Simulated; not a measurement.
Crystal: RbCl.

```
Rb Cl
1.0
     3.93597    0.00000    0.00000
     0.00000    3.93597    0.00000
     0.00000    0.00000    3.93597
Rb Cl
1 1
Direct
  0.00000 0.00000 0.00000
  0.50000 0.50000 0.50000
```

Measurements of this composition are mostly on another form, of space group No. 225.

Base run:

```yaml
Program: an electronic-structure code
Functional: LDA
Potentials_or_basis: built-in PAW
Cutoff: "420 eV (not typed: the program's choice for these potentials)"
k_mesh: 7 × 7 × 7
Occupations: fermi-dirac, width 0.05 eV
Spin: no spin polarisation
```

Its results: band gap on the k mesh 4.55 eV, indirect (least direct gap 4.62 eV); pressure -2.3 GPa.

The run is repeated on the same cell with these changes: functional from LDA to RPBE. What comes out?

Band gap on the k mesh 5.32 eV, indirect (least direct gap 5.39 eV); pressure 2.8 GPa.

RPBE binds less tightly than LDA, so the same cell stands under more pressure.

Caveats: the PAW data sets come from PBE, with cores solved anew for the run's functional, which leaves a small shift of forces and pressure.

Wall-clock times with 2 atoms in the input: LDA band structure, 1.3 s; RPBE band structure, 1.4 s. They ran on 2 threads of Arm Neoverse V2. Each time covers all that its run computed. The hosts were shared, so the times are rough. The program was a development build.
